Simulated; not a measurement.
# Two inputs for LuVO4

Cell: a structure deposited in the COD (listed for 1173 K), taken as it stands.

Space group I4_1/amd:1 (No. 141); a = 7.0454, c = 6.2951 Å.

| site | Wyckoff | site symmetry | x | y | z |
| --- | --- | --- | --- | --- | --- |
| Lu | 4a | -4m2 | 0.0000 | 0.5000 | 0.2500 |
| V | 4b | -4m2 | 0.0000 | 0.0000 | 0.5000 |
| O | 16h | .m. | 0.0000 | 0.1879 | 0.3338 |

One atom of each set is listed; the run and its k-mesh use a cell of 12 atoms with edges of 5.89, 5.89, 5.89 Å.

Reference run. Level of theory: DFT, PBE, plane waves and PAW, scalar-relativistic, 420 eV cutoff, Γ-centred 5×5×5 k-points, Fermi–Dirac smearing 0.02 eV.

(1) The input is changed as follows: `hamiltonian.hubbard`: not typed → {sites: [{species: V, l: d, u_eff: 8.0}], double_counting: fll}; `hamiltonian.pseudopotentials`: {kind: paw} → {kind: paw, source: dft}; `scf.occupations.width`: 0.02 → not typed; `scf.occupations.method`: fermi_dirac → tetrahedron. What happens to V_zz (10²¹ V/m²) and η?

Answers

(1) 

```csv
site,V_zz reference,η reference,V_zz changed,η changed
Lu,15.65,0.00,16.28,0.00
V,-2.03,0.00,-2.22,0.00
O,-2.23,0.59,2.80,0.91
```

The largest change of V_zz along a kept axis is on Lu, from 15.65 to 16.28. The whole tensor moves most on O, by 1.02 along its most changed direction. In per cent, |V_zz| changes by +4 on Lu, +9 on V (all sites that start above 0.5, bar those whose gradient vanishes or changes sign or whose main axis turns by over 40°). On O the largest principal value lies along another axis in the second run, so the two V_zz can't be compared directly. The cutoff that the program takes moves with it, from 420 to 930 eV. The changed run reads another set of PAW files. SCF iterations: 8 and 11. New warnings: band table not solved further, tetrahedron derivatives may miss energy slope.

On the reference run: The largest force is 1.4 eV/Å, so the atoms aren't at the calculated equilibrium and relaxing them would move these values. Without spin–orbit coupling the gradients at and beside Lu can be off by some per cent, at some sites by more.

Cost: of two timed runs behind this (inputs of 12 atoms), the shorter took 28 s of wall time and the longer 99 s, on one thread of Arm Neoverse V1. Launch command: `dft run input.yaml --threads 1 --pin off --max-ram 2560MiB --backend cpu --events-out ev --progress --plain --runs-dir out`. The hosts were shared with other jobs. The program was a development build.
